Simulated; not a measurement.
A crystal relaxed with r2SCAN in a plane-wave code has space group P-1 (No. 2) and a = 4.999 Å, b = 6.013 Å, c = 6.038 Å, α = 109.6°, β = 91.9°, γ = 113.1°.

```
atom  site       x       y       z
   Y    1c  0.0000  0.5000  0.0000
  Cu    1h  0.5000  0.5000  0.5000
   W    2i  0.7562  0.0202  0.3287
  Xx    2i  0.4906  0.7663  0.0717
  Xx    2i  0.9933  0.2452  0.2134
  Xx    2i  0.4569  0.7957  0.5241
  Xx    2i  0.0324  0.1935  0.6685
```

With r2SCAN the valence top lies at U₂ and the conduction bottom at k = (1/6, -1/2, -1/2), 1.33 eV higher; the smallest vertical gap, at T₂, is 1.51 eV. The HSE06 gap is indirect, 2.38 eV (U₂ to k = (1/6, -1/2, -1/2)), below the direct gap of 2.58 eV at T₂. Meshes: r2SCAN 6×6×6, HSE06 4×4×4.

Problem. Which element is Xx?
A. Te
B. O
C. Se
D. S

Solution. B. Xx is O: a 12-atom cell of YCuW2O8 (P-1) from a materials database. Around Y lie 6 O at 2.27–2.30 Å; around Cu lie 2 O at 1.83 Å; around W lie 6 O at 1.77–2.25 Å; around O lie 1 W at 1.78 Å and 1 Y at 2.27 Å; around O lie 1 W at 1.77 Å and 1 Y at 2.30 Å; around O lie 1 Cu at 1.83 Å and 2 W at 1.87–2.25 Å; around O lie 2 W at 1.96–2.11 Å and 1 Y at 2.28 Å.

(Simulation; spin polarisation is off.)

Spin-orbit coupling is left out, which matters wherever the heavy atoms make up the band edges.

Where an edge lies off the special points, it is a point of the mesh or the k point where a search put PBE's edge or least direct gap, reused for the other functionals, whose own edges may lie a little apart.

Coordinates of k points refer to the reciprocal vectors of the primitive cell of the runs.

The meshes of the hybrids are coarse, so their gaps aren't converged to the digits shown.

Timing: 6 timed runs behind this (inputs of 12 atoms) took 26 s to 5 min of wall time each (median 2.5 min), on 8 threads of Arm Neoverse N1. For example: PBE band structure, 26 s; r2SCAN single point, 52 s; PBE relaxation, 2 min; r2SCAN relaxation, 3.1 min; HSE06 single point, 5 min. The times give a sense of scale, and aren't a controlled comparison. The hosts were shared, so the times are rough. The program was a development build.
